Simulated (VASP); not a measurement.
# CuCl2 (P4/mmm) in VASP: further runs, part 2 of 3

VASP 6.6.1. Earlier steps stand in the parts before.

## (5) Equation of state, PBEsol, 28.82 Å³/atom (volume scaled by 0.98)

The input, INCAR:

```
ALGO     = Normal         # electronic algorithm
EDIFF    = 1E-7           # SCF threshold, eV
ENCUT    = 520            # plane-wave cutoff, eV
GGA      = PS             # functional
ISIF     = 2              # what is computed and relaxed
ISMEAR   = -1             # smearing method
LASPH    = True           # aspherical terms in the spheres
LCHARG   = False          # write CHGCAR
LREAL    = False          # projectors in reciprocal space
LWAVE    = False          # write WAVECAR
NBANDS   = 20             # bands
NELM     = 60             # most SCF steps
PREC     = Accurate       # precision mode
SIGMA    = 0.05           # smearing width, eV
```

The input, KPOINTS:

```
k-points
0
Gamma
  6 6 6
```

The input, POSCAR:

```
CuCl2
1.0
    4.4903071663      0.0000000000      0.0000000000
    0.0000000000      4.4903071663      0.0000000000
    0.0000000000      0.0000000000      4.2887331940
Cu Cl
1 2
Direct
    0.0000000000      0.0000000000      0.0000000000
    0.0000000000      0.5000000000      0.0000000000
    0.5000000000      0.0000000000      0.0000000000
```

Launch:

```bash
$ cat potpaw_PBE.64/Cu/POTCAR potpaw_PBE.64/Cl/POTCAR > POTCAR
$ mpirun -np 1 vasp_std > vasp.out
```

Wall time 29 s (1 thread of Intel Xeon 6975P-C (Granite Rapids), shared host); peak memory 0.22 GiB.

The run converged. Its results:

- Free energy: -9.0805 eV
- Pressure: -0.9 GPa
- Band gap on the k mesh: none (metal or under the smearing width)

Caveat: the PAW data sets were made with another functional, which shifts forces and pressure a little; this functional lacks dispersion, which binds the layers, so the pressure and a relaxed spacing across them are unreliable; an odd number of electrons without spin polarisation forces a metal; a magnetic or distorted state may lie lower; the run has no spin polarisation; semilocal functionals often make such compounds metallic where correlation or magnetic order opens a gap, which also shifts bond lengths.

## (6) Equation of state, PBEsol, 30.00 Å³/atom (volume scaled by 1.02)

INCAR is that of step 5.

KPOINTS is that of step 5.

The input, POSCAR:

```
CuCl2
1.0
    4.5505869387      0.0000000000      0.0000000000
    0.0000000000      4.5505869387      0.0000000000
    0.0000000000      0.0000000000      4.3463069525
Cu Cl
1 2
Direct
    0.0000000000      0.0000000000      0.0000000000
    0.0000000000      0.5000000000      0.0000000000
    0.5000000000      0.0000000000      0.0000000000
```

Potentials or basis: VASP PAW PBE potentials, release 64 (Cu, Cl).

Launch:

```bash
$ cat potpaw_PBE.64/Cu/POTCAR potpaw_PBE.64/Cl/POTCAR > POTCAR
$ mpirun -np 1 vasp_std > vasp.out
```

Run time: 30 s. Hardware: 1 thread of Intel Xeon 6975P-C (Granite Rapids), shared host; peak memory 0.23 GiB.

It converged, with:

```yaml
Free_energy: -9.0471 eV
Pressure: -2.2 GPa
Band_gap_on_the_k_mesh: none (metal or under the smearing width)
```

Caveat: the PAW data sets were made with another functional, which shifts forces and pressure a little; this functional lacks dispersion, which binds the layers, so the pressure and a relaxed spacing across them are unreliable; an odd number of electrons without spin polarisation forces a metal; a magnetic or distorted state may lie lower; the run has no spin polarisation; semilocal functionals often make such compounds metallic where correlation or magnetic order opens a gap, which also shifts bond lengths.

## (7) Equation of state, PBEsol, 30.59 Å³/atom (volume scaled by 1.04)

INCAR is that of step 6.

KPOINTS is that of step 6.

The input, POSCAR:

```
CuCl2
1.0
    4.5801370326      0.0000000000      0.0000000000
    0.0000000000      4.5801370326      0.0000000000
    0.0000000000      0.0000000000      4.3745305158
Cu Cl
1 2
Direct
    0.0000000000      0.0000000000      0.0000000000
    0.0000000000      0.5000000000      0.0000000000
    0.5000000000      0.0000000000      0.0000000000
```

Launch:

```bash
$ cat potpaw_PBE.64/Cu/POTCAR potpaw_PBE.64/Cl/POTCAR > POTCAR
$ mpirun -np 1 vasp_std > vasp.out
```

It took 35 s on 1 thread of Intel Xeon 6975P-C (Granite Rapids), shared host; peak memory 0.23 GiB.

It converged, with:

```yaml
Free_energy: -9.0207 eV
Pressure: -2.6 GPa
Band_gap_on_the_k_mesh: none (metal or under the smearing width)
```

Caveat: the PAW data sets were made with another functional, which shifts forces and pressure a little; this functional lacks dispersion, which binds the layers, so the pressure and a relaxed spacing across them are unreliable; an odd number of electrons without spin polarisation forces a metal; a magnetic or distorted state may lie lower; the run has no spin polarisation; semilocal functionals often make such compounds metallic where correlation or magnetic order opens a gap, which also shifts bond lengths.

## (8) Equation of state, PBEsol, 31.18 Å³/atom (volume scaled by 1.06)

INCAR is that of step 7.

KPOINTS is that of step 7.

The input, POSCAR:

```
CuCl2
1.0
    4.6093106665      0.0000000000      0.0000000000
    0.0000000000      4.6093106665      0.0000000000
    0.0000000000      0.0000000000      4.4023945187
Cu Cl
1 2
Direct
    0.0000000000      0.0000000000      0.0000000000
    0.0000000000      0.5000000000      0.0000000000
    0.5000000000      0.0000000000      0.0000000000
```

Launch:

```bash
$ cat potpaw_PBE.64/Cu/POTCAR potpaw_PBE.64/Cl/POTCAR > POTCAR
$ mpirun -np 1 vasp_std > vasp.out
```

Run time: 37 s. Hardware: 1 thread of Intel Xeon 6975P-C (Granite Rapids), shared host; peak memory 0.24 GiB.

Results (log left out):

| Item | Value |
| --- | --- |
| Free energy | -8.9888 eV |
| Pressure | -3.2 GPa |
| Band gap on the k mesh | none (metal or under the smearing width) |

Caveat: the PAW data sets were made with another functional, which shifts forces and pressure a little; this functional lacks dispersion, which binds the layers, so the pressure and a relaxed spacing across them are unreliable; an odd number of electrons without spin polarisation forces a metal; a magnetic or distorted state may lie lower; the run has no spin polarisation; semilocal functionals often make such compounds metallic where correlation or magnetic order opens a gap, which also shifts bond lengths.

## (9) Single point, PBEsol (atoms moved at random, drawn with an rms of 0.05 Å)

INCAR is that of step 8.

KPOINTS is that of step 8.

The input, POSCAR:

```
CuCl2
1.0
    4.5206480000      0.0000000000      0.0000000000
    0.0000000000      4.5206480000      0.0000000000
    0.0000000000      0.0000000000      4.3177120000
Cu Cl
1 2
Direct
   -0.0088300000      0.0002340000      0.0105820000
    0.0086820000      0.5000540000      0.0000230000
    0.5074080000      0.0076100000      0.0008160000
```

Potentials or basis: VASP PAW PBE potentials, release 64 (Cu, Cl).

Launch:

```bash
$ cat potpaw_PBE.64/Cu/POTCAR potpaw_PBE.64/Cl/POTCAR > POTCAR
$ mpirun -np 1 vasp_std > vasp.out
```

Wall time 65 s (1 thread of Intel Xeon 6975P-C (Granite Rapids), shared host); peak memory 0.31 GiB.

It converged, with:

* Free energy: -9.0513 eV
* Pressure: -1.4 GPa
* Largest force: 0.531 eV/Å
* Band gap on the k mesh: none (metal or under the smearing width)

Forces in eV/Å, atoms in the order of the input:
```
Cu   0.455 -0.042  0.021
Cl   0.076  0.058 -0.010
Cl  -0.531 -0.016 -0.010
```

Stress tensor (GPa, compression positive):
```
-1.82 -0.02  0.04
-0.02 -2.45  0.00
 0.04  0.00  0.03
```

Levels at points of the mesh, in eV from the Fermi level:
| k point | band 10 | band 11 | band 12 | band 13 | band 14 | band 15 |
| --- | --- | --- | --- | --- | --- | --- |
| (0.00, 0.00, 0.00) | -1.55 | -0.83 | -0.69 | -0.68 | 2.65 | 6.31 |
| (0.50, 0.00, 0.00) | -1.44 | -0.81 | -0.53 | -0.34 | 5.89 | 7.66 |
| (0.00, 0.50, 0.00) | -1.38 | -0.84 | -0.55 | -0.35 | 5.91 | 7.66 |
| (0.50, 0.50, 0.00) | -0.33 | -0.32 | 0.17 | 1.77 | 6.66 | 7.70 |
| (0.00, 0.00, 0.50) | -1.44 | -1.14 | -0.66 | -0.65 | 3.44 | 6.78 |
| (0.50, 0.00, 0.50) | -1.46 | -0.64 | -0.56 | -0.50 | 5.59 | 7.18 |
| (0.00, 0.50, 0.50) | -1.50 | -0.66 | -0.57 | -0.52 | 5.59 | 7.23 |
| (0.50, 0.50, 0.50) | -0.54 | -0.53 | 0.19 | 1.78 | 4.20 | 7.67 |

Caveat: the PAW data sets were made with another functional, which shifts forces and pressure a little; an odd number of electrons without spin polarisation forces a metal; a magnetic or distorted state may lie lower; the run has no spin polarisation; semilocal functionals often make such compounds metallic where correlation or magnetic order opens a gap, which also shifts bond lengths.

## (10) Equation of state, PBEsol

No new run: the results of the series are fitted here.

Results:

| Quantity | Value |
| --- | --- |
| Equilibrium volume | 28.17 Å³/atom |
| Bulk modulus at fixed shape and positions | 39 GPa |
| Pressure derivative of the bulk modulus | 4.8 |

Energy against volume, from the lowest point:
```tsv
volume (Å³/atom)	energy (meV/atom)
27.648	1.20
28.236	0.00
28.824	1.78
29.413	6.19
30.001	12.92
30.589	21.73
31.177	32.34
```

Caveat: the cell was scaled at fixed shape and fractional positions, which overstates the stiffness of a crystal with free parameters, most of all of layers and chains; the PAW data sets were made with another functional, which shifts forces and pressure a little; this functional lacks dispersion, which binds the layers, so the pressure and a relaxed spacing across them are unreliable; the run has no spin polarisation.

## (11) Single point, PBE

The input, INCAR:

```
SYSTEM = CuCl2
PREC = Accurate
ENCUT = 520
EDIFF = 1E-7
ISMEAR = -1
SIGMA = 0.05
LREAL = .FALSE.
LASPH = .TRUE.
NELM = 80
ALGO = Normal
ISIF = 2
LWAVE = .FALSE.
LCHARG = .TRUE.
GGA = PE
LELF = .TRUE.
LVHAR = .TRUE.
NBANDS = 20
```

The input, KPOINTS:

```
regular mesh
0
G
  6 6 6
  0 0 0
```

The input, POSCAR:

```
CuCl2
1.0
    4.5206480000      0.0000000000      0.0000000000
    0.0000000000      4.5206480000      0.0000000000
    0.0000000000      0.0000000000      4.3177120000
Cu Cl
1 2
Direct
    0.0000000000      0.0000000000      0.0000000000
    0.0000000000      0.5000000000      0.0000000000
    0.5000000000      0.0000000000      0.0000000000
```

Potentials or basis: VASP PAW PBE potentials, release 64 (Cu, Cl).

Launch:

```bash
$ cat potpaw_PBE.64/Cu/POTCAR potpaw_PBE.64/Cl/POTCAR > POTCAR
$ mpirun -np 1 vasp_std > vasp.out
```

OUTCAR:

```text
SYSTEM = CuCl2
   PREC = Accurate
   ENCUT = 520
   EDIFF = 1E-7
   ISMEAR = -1
   LREAL = .FALSE.
   LASPH = .TRUE.
   NELM = 80
   ISIF = 2
   GGA = PE

 ion  position               nearest neighbor table
   1  0.000  0.000  0.000-   2 2.26   3 2.26   2 2.26   3 2.26
   2  0.000  0.500  0.000-   1 2.26   1 2.26
   3  0.500  0.000  0.000-   1 2.26   1 2.26

  LATTYP: Found a simple tetragonal cell.
 ALAT       =     4.5206480000
 C/A-ratio  =     0.9551090906

  Lattice vectors:

 A1 = (   4.5206480000,   0.0000000000,   0.0000000000)
 A2 = (   0.0000000000,   4.5206480000,   0.0000000000)
 A3 = (   0.0000000000,   0.0000000000,   4.3177120000)

Analysis of symmetry for initial positions (statically):
=====================================================================
 Subroutine PRICEL returns:
 Original cell was already a primitive cell.

 Routine SETGRP: Setting up the symmetry group for a
 simple tetragonal supercell.

 Subroutine GETGRP returns: Found 16 space group operations
[... 164 lines left out ...]
  free energy    TOTEN  =        -8.30945073 eV

  energy without entropy =       -8.28135106  energy(sigma->0) =       -8.29540089

 E-fermi :  -0.8383     XC(G=0):  -7.3705

 val. band max:       -0.8632343371   @ k =   0.5000   0.1667   0.1667
 cond. band min:      -0.8264546283   @ k =   0.5000   0.1667   0.3333
 fundamental gap:      0.0367797088
 Fermi energy:        -0.8383291484

 k-point     1 :       0.0000    0.0000    0.0000
  band No.  band energies     occupation
      1     -15.5010      2.00000
      2     -14.3762      2.00000
      3      -4.6903      2.00000
      4      -4.6903      2.00000
      5      -2.9758      2.00000
      6      -2.8591      2.00000
[... 541 lines left out ...]
     19      10.8782      0.00000
     20      10.9229      0.00000

 [... further k-points ...]

------------------------ aborting loop because EDIFF is reached ----------------------------------------

  FORCE on cell =-STRESS in cart. coord.  units (eV):
  Direction    XX          YY          ZZ          XY          YZ          ZX
  --------------------------------------------------------------------------------------
  -------------------------------------------------------------------------------------
  Total        0.1978173      0.1978173      0.1308783      0.0000000     -0.0000000      0.0000000
  in kB        3.5918628      3.5918628      2.3764193      0.0000000     -0.0000000      0.0000000
  external PRESSURE =       3.1867150 kB  Pullay stress =       0.0000000 kB

 VOLUME and BASIS-vectors are now :
 -----------------------------------------------------------------------------
  energy-cutoff  :      520.00
  volume of cell :       88.24
      direct lattice vectors                 reciprocal lattice vectors
     4.520648000  0.000000000  0.000000000     0.221207225  0.000000000  0.000000000
     0.000000000  4.520648000  0.000000000     0.000000000  0.221207225  0.000000000
     0.000000000  0.000000000  4.317712000     0.000000000  0.000000000  0.231604146

 POSITION                                       TOTAL-FORCE (eV/Angst)
 -----------------------------------------------------------------------------------
      0.00000      0.00000      0.00000         0.000000      0.000000      0.000000
      0.00000      2.26032      0.00000         0.000000      0.000000      0.000000
      2.26032      0.00000      0.00000         0.000000      0.000000      0.000000
 -----------------------------------------------------------------------------------
    total drift:                               -0.000000     -0.000000     -0.000000

  FREE ENERGIE OF THE ION-ELECTRON SYSTEM (eV)
  ---------------------------------------------------
  free  energy   TOTEN  =        -8.3094507257 eV

  energy  without entropy=       -8.2813510626  energy(sigma->0) =       -8.29540089
```

OSZICAR:

```text
N       E                     dE             d eps       ncg     rms          rms(c)
DAV:   1     0.208293853005E+03    0.20829E+03   -0.10695E+04  1600   0.121E+03
[... 12 lines left out ...]
DAV:  14    -0.830946391262E+01    0.13220E-04   -0.10367E-04  2008   0.261E-01    0.495E-02
DAV:  15    -0.830945247712E+01    0.11436E-04   -0.42985E-05  2424   0.155E-01    0.214E-02
DAV:  16    -0.830945097448E+01    0.15026E-05   -0.61644E-06  1892   0.234E-02    0.779E-03
DAV:  17    -0.830945066761E+01    0.30687E-06   -0.70563E-07  2296   0.124E-02    0.262E-03
DAV:  18    -0.830945084966E+01   -0.18205E-06   -0.27136E-07  1476   0.108E-02    0.265E-03
DAV:  19    -0.830945074600E+01    0.10366E-06   -0.86298E-08  1064   0.732E-03    0.537E-04
DAV:  20    -0.830945072573E+01    0.20267E-07   -0.35624E-08  1024   0.265E-03
   1 F= -.83094507E+01 E0= -.82954009E+01  d E =-.280997E-01
```

Run time: 36 s. Hardware: 1 thread of Intel Xeon 6975P-C (Granite Rapids), shared host; peak memory 0.22 GiB.

What came out:

```
Free energy            : -8.3095 eV
Pressure               : 0.3 GPa
Band gap on the k mesh : none (metal or under the smearing width)
```

Stress tensor (GPa, compression positive):
```
0.36 0.00 0.00
0.00 0.36 0.00
0.00 0.00 0.24
```

Caveat: this functional lacks dispersion, which binds the layers, so the pressure and a relaxed spacing across them are unreliable; an odd number of electrons without spin polarisation forces a metal; a magnetic or distorted state may lie lower; the run has no spin polarisation; semilocal functionals often make such compounds metallic where correlation or magnetic order opens a gap, which also shifts bond lengths. With open d or f shells a metallic result of PBE can be an artefact of self-interaction; +U or a hybrid may open a gap.

## (12) Single point, PBE (atoms moved at random, drawn with an rms of 0.05 Å)

The input, INCAR:

```
SYSTEM = CuCl2
  PREC = Accurate
  ENCUT = 520
  EDIFF = 1E-7
  ISMEAR = -1
  SIGMA = 0.05
  LREAL = .FALSE.
  LASPH = .TRUE.
  NELM = 80
  ALGO = Normal
  ISIF = 2
  LWAVE = .FALSE.
  LCHARG = .FALSE.
  GGA = PE
  NBANDS = 20
```

The input, KPOINTS:

```
Automatic mesh
0
G
  6 6 6
  0 0 0
```

The input, POSCAR:

```
CuCl2
1.0
    4.5206480000      0.0000000000      0.0000000000
    0.0000000000      4.5206480000      0.0000000000
    0.0000000000      0.0000000000      4.3177120000
Cu Cl
1 2
Direct
   -0.0088300000      0.0002340000      0.0105820000
    0.0086820000      0.5000540000      0.0000230000
    0.5074080000      0.0076100000      0.0008160000
```

Potentials or basis: VASP PAW PBE potentials, release 64 (Cu, Cl).

Launch:

```bash
$ cat potpaw_PBE.64/Cu/POTCAR potpaw_PBE.64/Cl/POTCAR > POTCAR
$ mpirun -np 1 vasp_std > vasp.out
```

It took 82 s on 1 thread of Intel Xeon 6975P-C (Granite Rapids), shared host; peak memory 0.31 GiB.

Results (log left out):

```
Free energy            : -8.2921 eV
Pressure               : 0.5 GPa
Largest force          : 0.585 eV/Å
Band gap on the k mesh : none (metal or under the smearing width)
```

Forces on the atoms (eV/Å):
```
Cu   0.501 -0.047  0.034
Cl   0.084  0.064 -0.018
Cl  -0.585 -0.017 -0.017
```

Stress tensor (GPa, compression positive):
```
 0.92 -0.03  0.04
-0.03  0.26  0.00
 0.04  0.00  0.24
```

Levels at points of the mesh, in eV from the Fermi level:
```tsv
k point	band 10	band 11	band 12	band 13	band 14	band 15
(0.00, 0.00, 0.00)	-1.56	-0.85	-0.70	-0.69	2.73	6.33
(0.50, 0.00, 0.00)	-1.45	-0.80	-0.55	-0.37	5.93	7.66
(0.00, 0.50, 0.00)	-1.39	-0.82	-0.57	-0.38	5.95	7.66
(0.50, 0.50, 0.00)	-0.36	-0.35	0.15	1.75	6.74	7.75
(0.00, 0.00, 0.50)	-1.45	-1.16	-0.67	-0.66	3.52	6.82
(0.50, 0.00, 0.50)	-1.47	-0.64	-0.58	-0.52	5.65	7.23
(0.00, 0.50, 0.50)	-1.50	-0.65	-0.59	-0.54	5.65	7.27
(0.50, 0.50, 0.50)	-0.56	-0.56	0.17	1.76	4.28	7.67
```

Caveat: an odd number of electrons without spin polarisation forces a metal; a magnetic or distorted state may lie lower; the run has no spin polarisation; semilocal functionals often make such compounds metallic where correlation or magnetic order opens a gap, which also shifts bond lengths.

## (13) Equation of state, PBE, 27.65 Å³/atom (volume scaled by 0.94)

The input, INCAR:

```
PREC = Accurate
ENCUT = 520
EDIFF = 1E-7
ISMEAR = -1
SIGMA = 0.05
LREAL = False
LASPH = True
NELM = 80
ALGO = Normal
ISIF = 2
LWAVE = False
LCHARG = False
GGA = PE
NBANDS = 20
```

The input, KPOINTS:

```
Automatic mesh
0
Gamma
  6 6 6
```

The input, POSCAR:

```
CuCl2
1.0
    4.4283639832      0.0000000000      0.0000000000
    0.0000000000      4.4283639832      0.0000000000
    0.0000000000      0.0000000000      4.2295706966
Cu Cl
1 2
Direct
    0.0000000000      0.0000000000      0.0000000000
    0.0000000000      0.5000000000      0.0000000000
    0.5000000000      0.0000000000      0.0000000000
```

Launch:

```bash
$ cat potpaw_PBE.64/Cu/POTCAR potpaw_PBE.64/Cl/POTCAR > POTCAR
$ mpirun -np 1 vasp_std > vasp.out
```

It took 28 s on 1 thread of Intel Xeon 6975P-C (Granite Rapids), shared host; peak memory 0.22 GiB.

The run converged. Its results:

* Free energy: -8.2575 eV
* Pressure: 2.8 GPa
* Band gap on the k mesh: none (metal or under the smearing width)

Caveat: this functional lacks dispersion, which binds the layers, so the pressure and a relaxed spacing across them are unreliable; an odd number of electrons without spin polarisation forces a metal; a magnetic or distorted state may lie lower; the run has no spin polarisation; semilocal functionals often make such compounds metallic where correlation or magnetic order opens a gap, which also shifts bond lengths.

## (14) Equation of state, PBE, 28.24 Å³/atom (volume scaled by 0.96)

The input, INCAR:

```
PREC = Accurate ; ENCUT = 520
EDIFF = 1E-7 ; ISMEAR = -1
SIGMA = 0.05 ; LREAL = F
LASPH = T ; NELM = 100
ALGO = Normal ; ISIF = 2
LWAVE = F ; LCHARG = F
GGA = PE ; NBANDS = 20
```

KPOINTS is that of step 13.

The input, POSCAR:

```
CuCl2
1.0
    4.4595506726      0.0000000000      0.0000000000
    0.0000000000      4.4595506726      0.0000000000
    0.0000000000      0.0000000000      4.2593573872
Cu Cl
1 2
Direct
    0.0000000000      0.0000000000      0.0000000000
    0.0000000000      0.5000000000      0.0000000000
    0.5000000000      0.0000000000      0.0000000000
```

Launch:

```bash
$ cat potpaw_PBE.64/Cu/POTCAR potpaw_PBE.64/Cl/POTCAR > POTCAR
$ mpirun -np 1 vasp_std > vasp.out
```

Run time: 31 s. Hardware: 1 thread of Intel Xeon 6975P-C (Granite Rapids), shared host; peak memory 0.22 GiB.

The run converged. Its results:

```
Free energy            : -8.2843 eV
Pressure               : 1.9 GPa
Band gap on the k mesh : none (metal or under the smearing width)
```

Caveat: this functional lacks dispersion, which binds the layers, so the pressure and a relaxed spacing across them are unreliable; an odd number of electrons without spin polarisation forces a metal; a magnetic or distorted state may lie lower; the run has no spin polarisation; semilocal functionals often make such compounds metallic where correlation or magnetic order opens a gap, which also shifts bond lengths.

(Continued in part 3 of 3.)
